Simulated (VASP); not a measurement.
The system is MnCl2.

```
Mn Cl
1.0
     1.84300    1.06406    5.82333
    -1.84300   -1.06406   11.64666
     0.00000   -4.25623   11.64666
Mn Cl
2 4
Direct
  0.00000 0.00000 0.00000
  0.00000 0.00000 0.50000
  0.25000 0.25000 0.00000
  0.75000 0.75000 0.00000
  0.25000 0.25000 0.50000
  0.75000 0.75000 0.50000
```

Base run:

- Program: VASP 6.6.1
- Functional: PBEsol
- Potentials or basis: VASP PAW PBE potentials, release 64 (Mn_pv, Cl)
- Cutoff: 520 eV
- k mesh: 5 × 5 × 5
- Occupations: gaussian, width 0.05 eV
- Spin: collinear spin, ferromagnetic start
- Starting moments: [4.0, 4.0, 0.0, 0.0, 0.0, 0.0] μB
- Hubbard terms: Mn d U = 4 eV

Its results: band gap on the k mesh 3.63 eV; pressure -1.8 GPa; net moment 10.00 μB per cell; site moments Mn +4.62; Cl +0.05 μB; largest force 0.522 eV/Å.

The run is repeated on the same cell with these changes: spin from collinear spin, ferromagnetic start to collinear spin, antiferromagnetic start; moments at the start from [4.0, 4.0, 0.0, 0.0, 0.0, 0.0] to [4.0, -4.0, 0.0, 0.0, 0.0, 0.0]. What comes out?

Band gap on the k mesh 4.05 eV; pressure -1.9 GPa; net moment 0.00 μB per cell; site moments Mn +4.61, -4.61; Cl -0.02, +0.02 μB; largest force 0.513 eV/Å.

Caveats: the PAW data sets were made with another functional, which shifts forces and pressure a little; an odd mesh through Γ misses points on the zone boundary, where band edges often lie; the cell's inner coordinates are idealised or old, which leaves forces on the atoms.

Of two timed runs behind this (PBEsol+U single point; inputs of 6 atoms), the shorter took 40 min of wall time and the longer 50 min, on one MPI rank of Intel Xeon Platinum 8488C (Sapphire Rapids). Launch command: `mpirun -np 1 vasp_std > vasp.out`. The hosts were shared with other jobs, which can slow a run.
